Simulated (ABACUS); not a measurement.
**YN: equation of state with r2SCAN**

YN:

```
CELL_PARAMETERS angstrom
0.00000 2.64799 2.64799
2.64799 0.00000 2.64799
2.64799 2.64799 0.00000
ATOMIC_POSITIONS crystal
Y 0.00000 0.00000 0.00000
N 0.25000 0.25000 0.25000
```

The cell comes from a database or a generator and needn't be the stable form of this composition.

```
Program                                       : ABACUS 3.10.1
Task                                          : equation of state
Functional                                    : r2SCAN
Potentials or basis                           : SG15 ONCV 1.2 PBE
Cutoff                                        : 1143 eV
Density cutoff                                : 4572 eV
Basis                                         : plane waves
k mesh                                        : 6 × 6 × 6
Occupations                                   : fermi-dirac, width 0.05 eV
Spin                                          : no spin polarisation
Radial cutoff of the potentials (pseudo_rcut) : 7 bohr
SCF threshold on the density                  : 1e-08
Max SCF steps                                 : 100
Eigensolver                                   : dav
Mixing                                        : broyden
Mixing share                                  : 0.7
Symmetry key                                  : 1
Bands                                         : 12
```

The equilibrium volume is 18.27 Å³/atom and the bulk modulus is 118 GPa. The pressure derivative of the bulk modulus is 3.8 (rough: it moves with the points fitted).

Energy against volume, from the lowest point:
```
volume (Å³/atom)  energy (meV/atom)
          17.453              14.35
          18.196               0.00
          18.939               8.47
          19.681              35.69
```

All runs of the series together: 50 s on 4 threads of Intel(R) Xeon(R) Platinum 8488C (Sapphire Rapids) (shared host).

Caveat: the potentials were made for another functional, which shifts forces and pressure.
